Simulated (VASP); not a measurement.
# ZrH: density of states with PBE

The system is ZrH.

```
CELL_PARAMETERS angstrom
3.24279 0.00000 0.00000
0.00000 3.24279 0.00000
0.00000 0.00000 4.94800
ATOMIC_POSITIONS crystal
Zr 0.00000 0.50000 0.00000
Zr 0.50000 0.00000 0.50000
H 0.00000 0.00000 0.75000
H 0.00000 0.00000 0.25000
```

```json
{
 "Program": "VASP 6.6.1",
 "Task": "density of states",
 "Functional": "PBE",
 "Potentials or basis": "VASP PAW PBE potentials, release 64 (Zr_sv, H)",
 "Cutoff": "520 eV",
 "k mesh": "9 × 9 × 6",
 "Occupations": "fermi-dirac, width 0.02 eV",
 "Spin": "no spin polarisation",
 "Dipole correction": "no",
 "k mesh for the DOS": "14 × 14 × 9",
 "Occupations for the DOS": "tetrahedron",
 "Further INCAR settings": "ALGO = Normal; EDIFF = 1e-07; NBANDS = 21"
}
```

```yaml
Valence_electrons_inside_the_program's_atomic_spheres: Zr 9.76; H 0.61
```

Levels at points of the mesh, in eV from the Fermi level:
```csv
k point,band 11,band 12,band 13,band 14,band 15,band 16
"(0.00, 0.00, 0.00)",-3.03,-2.93,0.02,0.65,0.65,2.26
"(0.50, 0.00, 0.00)",-1.98,-0.77,-0.60,-0.28,1.64,1.88
"(0.50, 0.50, 0.00)",-2.93,-2.93,-1.91,2.80,3.97,4.30
```

States per cell in windows of 1 eV (zero at the Fermi level; states under -8 eV left out):
```tsv
from (eV)	total	Zr1_d	Zr2_d	H3_s	H4_s	Zr1_s	Zr2_s
-8.0	0.67	0.04	0.04	0.08	0.08	0.04	0.04
-7.0	1.27	0.12	0.12	0.17	0.17	0.04	0.04
-6.0	1.44	0.10	0.10	0.21	0.21	0.02	0.02
-5.0	0.54	0.03	0.03	0.08	0.08	0.01	0.01
-4.0	0.01	0.00	0.00	0.00	0.00	0.00	0.00
-3.0	1.41	0.27	0.27	0.01	0.01	0.04	0.04
-2.0	2.59	0.55	0.55	0.01	0.01	0.03	0.03
-1.0	2.00	0.48	0.48	0.00	0.00	0.01	0.01
0.0	2.44	0.75	0.75	0.00	0.00	0.01	0.01
1.0	2.59	0.88	0.88	0.00	0.00	0.01	0.01
2.0	2.23	0.81	0.81	0.00	0.00	0.01	0.01
3.0	2.66	1.06	1.06	0.00	0.00	0.01	0.01
4.0	2.59	1.08	1.08	0.01	0.01	0.01	0.01
5.0	1.36	0.42	0.42	0.02	0.02	0.03	0.03
6.0	1.14	0.21	0.21	0.04	0.04	0.06	0.06
7.0	1.01	0.19	0.19	0.04	0.04	0.06	0.06
```

Wall time 110 s on 1 thread of Intel(R) Xeon(R) Platinum 8488C (Sapphire Rapids) (shared host), peak memory 0.28 GiB.
